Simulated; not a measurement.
Bulk crystal (Si) after relaxation:

```xyz
2
Lattice="0.0000 -2.7165 -2.7165 2.7165 0.0000 -2.7165 2.7165 -2.7165 0.0000" Properties=species:S:1:pos:R:3 pbc="T T T"
Si    0.0000    0.0000    0.0000
Si    4.0748   -4.0748   -4.0748
```

Miller indices refer to the conventional cell of Fd-3m (No. 227), a = 5.433 Å, b = 5.433 Å, c = 5.433 Å, α = 90.00°, β = 90.00°, γ = 90.00°. The bulk's gap is 0.46 eV.

The (100) slab of 11 planes, 13.6 Å thick with 15 Å of vacuum as cut; outer planes Si (top) and Si (bottom).

Theory: DFT PBEsol, scalar-relativistic, plane waves, PAW. Plane waves to 420 eV, a k mesh through Γ of 9×9×1 on the computed 11-atom cell and Gaussian smearing (0.05 eV); no spin polarisation. A dipole correction removes the field between periodic images along c.

This cut of an insulator is polar or leaves open shells, so the slab is metallic here; real surfaces compensate by reconstruction or adsorbates.

Results for the relaxed slab:

For the relaxed slab, the surface energy (mean of both faces) is 2.31 J/m². The gap of the slab on the mesh is none (metal or semimetal) and the work function is 5.43 eV.

Relaxation lowers the energy by 0.001 J/m² a face; the largest move is 0.027 Å.

```csv
plane (bottom to top),atoms,"spacing to next, bulk (Å)",relaxed (Å),change (%)
1,Si,1.358,1.346,-0.9
2,Si,1.358,1.354,-0.3
3,Si,1.358,1.348,-0.8
4,Si,1.358,1.359,0.0
5,Si,1.358,1.359,0.0
6,Si,1.358,1.359,0.0
7,Si,1.358,1.359,0.0
8,Si,1.358,1.348,-0.8
9,Si,1.358,1.354,-0.3
10,Si,1.358,1.346,-0.9
11,Si,,,
```

Gaps are read on the k points sampled, so a band crossing between them can be missed.

Wall times, where recorded: PBEsol cell relaxation (2 atoms), 5 s; PBEsol single point (2 runs, 2 to 11 atoms), 3.1 to 33 s each; PBEsol relaxation (11 atoms), 91 s. They ran on one thread of Intel Xeon Platinum 8259CL (Skylake/Cascade Lake) or Intel Xeon Platinum 8488C (Sapphire Rapids). Each time covers all that its run computed. The hosts were shared with other jobs. The program was a development build.
